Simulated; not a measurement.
YOF (R-3m) from a database structure was relaxed with 3 functionals, cell and atoms free, the symmetry of the start kept (meshes: PBE 8×8×8, r2SCAN 8×8×8, PBEsol 8×8×8). Spin-unpolarised throughout; all numbers are computed.

The r2SCAN result:
```cif
data_structure
_symmetry_space_group_name_H-M 'R-3m:H'
_symmetry_Int_Tables_number 166
_cell_length_a 3.7966
_cell_length_b 3.7966
_cell_length_c 18.9028
_cell_angle_alpha 90.000
_cell_angle_beta 90.000
_cell_angle_gamma 120.000
_cell_volume 235.96
loop_
_atom_site_label
_atom_site_type_symbol
_atom_site_symmetry_multiplicity
_atom_site_Wyckoff_symbol
_atom_site_fract_x
_atom_site_fract_y
_atom_site_fract_z
_atom_site_occupancy
Y1 Y 6 c 0.00000 0.00000 0.74153 1
O1 O 6 c 0.66667 0.33333 0.95460 1
F1 F 6 c 0.33333 0.66667 0.79712 1
```

The symmetry is R-3m (No. 166, trigonal); conventional cell a = 3.797 Å, c = 18.903 Å, 13.11 Å³ an atom. Around Y lie 4 O at 2.26–2.27 Å and 4 F at 2.42–2.43 Å; around O lie 4 Y at 2.26–2.27 Å; around F lie 4 Y at 2.42–2.43 Å.

(1) Order the functionals by the relaxed volume, smallest first.
A. PBE
B. PBEsol
C. r2SCAN

(2) How does the cell change with PBEsol?

(3) How does the cell change with PBE?

Results:

(1) B (12.90 Å³/atom), C (13.11 Å³/atom), A (13.41 Å³/atom).

(2) a = 3.774 Å, c = 18.820 Å; the volume differs by -1.6 % from r2SCAN's. Y is surrounded by 4 O at 2.25 Å and 4 F at 2.42 Å; O is surrounded by 4 Y at 2.25 Å; F is surrounded by 4 Y at 2.42 Å.

(3) a = 3.820 Å, c = 19.108 Å; the volume differs by +2.3 % from r2SCAN's. Around Y lie 4 O at 2.27–2.28 Å and 4 F at 2.45–2.47 Å; around O lie 4 Y at 2.27–2.28 Å; around F lie 4 Y at 2.45–2.47 Å.

Wall-clock times with 6 atoms in the input: PBE band structure, 4.1 s; PBEsol relaxation, 13 s; PBE relaxation, 17 s; r2SCAN relaxation, 33 s. They ran on 4 threads of Arm Neoverse V2. Launch command: `dft run input.yaml --threads 4 --pin off --max-ram 6451MiB --backend cpu --events-out ev --progress --plain --runs-dir out`. The times give a sense of scale, and aren't a controlled comparison. The hosts were shared, so the times are rough. The program was a development build.
